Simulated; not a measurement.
**In under changes of volume**

One of the cells (26.144 Å³/atom); the others are scaled copies at fixed shape and fractional positions:

```xyz
1
Lattice="-1.6255 1.6255 2.4737 1.6255 -1.6255 2.4737 1.6255 1.6255 -2.4737" Properties=species:S:1:pos:R:3 pbc="T T T"
In    0.0000    0.0000    0.0000
```

```yaml
Program: an electronic-structure code
Functional: r2SCAN
Potentials_or_basis: all-electron LAPW, scalar-relativistic
Cutoff: 179 eV (chosen from the basis error)
Basis_error_allowed: 0.001 eV/atom
k_mesh: 11 × 11 × 11
Occupations: fermi-dirac, width 0.05 eV
Spin: no spin polarisation
```

```tsv
volume (Å³/atom)	energy over the lowest point (meV/atom)	pressure (GPa)
24.575	16.72	3.4
25.098	7.63	2.2
25.621	2.19	1.2
26.144	0.00	0.2
26.666	?	?
27.189	3.71	-1.3
27.712	9.00	-1.9
```

Task: What does the run at 26.666 Å³/atom give?

Result: Energy over the lowest point 0.62 meV/atom; pressure -0.6 GPa.

Worked out: A Birch-Murnaghan fit of order 3 (a polynomial in V^(-2/3)) to the other rows has its minimum at 26.28 Å³/atom with B0 = V·E''(V) = 42 GPa and B' = 5.5 at fixed shape and positions, which overstates the stiffness. It gives 0.61 meV/atom at 26.666 Å³/atom, against the run's 0.62, and -dE/dV = -0.6 GPa, against -0.6.

Energies are extrapolated to zero smearing.

Timing: 6 timed runs behind this (r2SCAN single point) needed 7.4 to 8 s of wall time each (median 7.5 s), on one thread of Intel Xeon Platinum 8488C (Sapphire Rapids). Launch command: `dft run input.yaml --threads 1 --pin off --max-ram 3072MiB --backend cpu --events-out ev --progress --plain --runs-dir out`. The hosts were shared, so the times are rough. The program was a development build.
